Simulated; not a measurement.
Trial inputs on GaAs

All trials start from this input:

```yaml
crystal:
  lattice:
    - [2.675063, 0.0, 0.0]
    - [0.0, 5.269478, 0.0]
    - [0.0, 0.0, 2.8221]
  atoms:
    - { symbol: Ga, position: [0.0, 0.5, 0.649387] }
    - { symbol: As, position: [0.0, 0.0, 0.000613] }
basis:
  ecutwfc: 420
kpoints:
  mp_grid: { grid: [6, 4, 6] }
hamiltonian:
  xc: pbe
scf:
  occupations: { method: gaussian, width: 0.1 }
output:
  forces: true
  stress: true
  eigenvalues: true
```

Command:

```bash
dft run input.yaml --threads 1 --pin off --max-ram 1331MiB --backend cpu --events-out ev --progress --plain --runs-dir out
```

The run converges in 8 SCF iterations on 48 irreducible k-points: pressure 0.67 GPa, largest force 0.071 eV/Å, no gap.

These settings were drawn at random to show what each does; none of the numbers is a converged property of the crystal. Each trial's input is given as a difference from the reference's; energies are extrapolated to zero smearing where there is one, and pressure is positive in compression. Charged cells sit in a uniform background, and their pressures hang on that convention.

**Question.** Trial 1:

```diff
 crystal:
+  symmetry: { time_reversal: false }
 basis:
-  ecutwfc: 420
+  ecutwfc: 270
 kpoints:
-  mp_grid: { grid: [6, 4, 6] }
+  mp_grid: { grid: [2, 1, 2], shift: [0.5, 0.5, 0] }
+  band_path: { path: [VBM, CBM], npoints: 5 }
 scf:
-  occupations: { method: gaussian, width: 0.1 }
+  occupations: { method: gaussian, width: 0.0025 }
 output:
+  efg: {}
```

What does the program give?

**Answer.** The program refuses the input:

```text
Error: inconsistent input (crystal.symmetry.time_reversal, crystal.symmetry.detect): time_reversal: false is refused where crystal.symmetry.detect is not typed false — with detection left on, false cannot take time reversal from the run: detection, or the section that takes its place, decides whether it is kept …
```

Next try, with these keys changed back:

```diff
 crystal:
-  symmetry: { time_reversal: false }
```

The run converges in 7 SCF iterations on 2 irreducible k-points: energy 690 meV per atom above the reference, pressure 0.52 GPa, largest force 0.881 eV/Å, no gap. It warns that the cutoff lies under the recommended one, 420 eV for these potentials.

**Question.** Trial 2:

```diff
 crystal:
+  symmetry: { detect: true }
 kpoints:
-  mp_grid: { grid: [6, 4, 6] }
+  mp_grid: { grid: [2, 1, 2] }
 scf:
+  mixing: { algorithm: anderson, beta: 0.12, ndim: 4 }
+  initial_density: { chi_scale: 0, normalization: atom }
+  max_iter: 85
```

What does the program give?

**Answer.** The run converges in 15 SCF iterations on 4 irreducible k-points: energy 692 meV per atom below the reference, pressure -1.15 GPa, largest force 0.654 eV/Å, no gap.

**Question.** Trial 3:

```diff
 basis:
-  ecutwfc: 420
+  ecutwfc: "32 Ry"
 kpoints:
-  mp_grid: { grid: [6, 4, 6] }
+  mp_grid: { grid: [5, 3, 4] }
 hamiltonian:
-  xc: pbe
+  xc: pbesol
 scf:
+  lower_state_search: standard
+  convergence: { dr2_threshold: "1e-8 eV" }
```

What does the program give?

**Answer.** The run converges in 7 SCF iterations on 18 irreducible k-points: pressure -4.66 GPa, largest force 0.022 eV/Å, no gap. It warns that the SCF threshold is loose for the stress.

**Question.** Trial 4:

```diff
 basis:
-  ecutwfc: 420
+  ecutwfc: "26 Ry"
```

What does the program give?

**Answer.** The run converges in 8 SCF iterations on 48 irreducible k-points: energy 3.49 meV per atom above the reference, pressure 0.69 GPa, largest force 0.072 eV/Å, no gap. It warns that the cutoff lies under the recommended one, 420 eV for these potentials.

**Question.** Trial 5:

```diff
 crystal:
   atoms:
-    - { symbol: Ga, position: [0.0, 0.5, 0.649387] }
+    - { symbol: Ga, position: [0.0, 0.5, 0.649387], spin: 2.0 }
+total_charge: 0.25
 kpoints:
-  mp_grid: { grid: [6, 4, 6] }
+  mp_grid: { kspacing: 0.89 }
 hamiltonian:
-  xc: pbe
+  xc: lda
 scf:
-  occupations: { method: gaussian, width: 0.1 }
+  occupations: { method: cold }
+  lower_state_search: "off"
+  convergence: { dr2_threshold: "1e-6 eV" }
 output:
+  populations: true
+  dos: { projected: true }
+magnetization:
+  spin_polarized: true
+  magnetic_field: 1
```

How does this run end?

**Answer.** The run converges in 17 SCF iterations on 8 irreducible k-points: pressure -4.53 GPa (with the neutralising background of the charged cell), largest force 0.219 eV/Å, no gap, cell moment 0.18 μB (in the typed magnetic field). It warns that the SCF threshold is loose for the forces; that the starting moments were lost; that the state wasn't tested for a lower one; that the SCF threshold is loose for the stress.

**Question.** Trial 6:

```diff
 basis:
+  ecutrho_ratio: 4
 scf:
-  occupations: { method: gaussian, width: 0.1 }
+  occupations: { method: tetrahedron_uncorrected }
```

How does this run end?

**Answer.** The run converges in 8 SCF iterations on 48 irreducible k-points: energy 150 meV per atom above the reference, pressure 1.41 GPa, largest force 0.065 eV/Å, no gap. It warns that the printed bands weren't solved further after the SCF.

Wall-clock times with 2 atoms in the input, where recorded: PBEsol single point, 3.3 s; LDA single point, 6.6 s; PBE single point (5 runs), 3.4 to 20 s each. They ran on one thread (processor not recorded). The times give a sense of scale, and aren't a controlled comparison. The program was a development build.
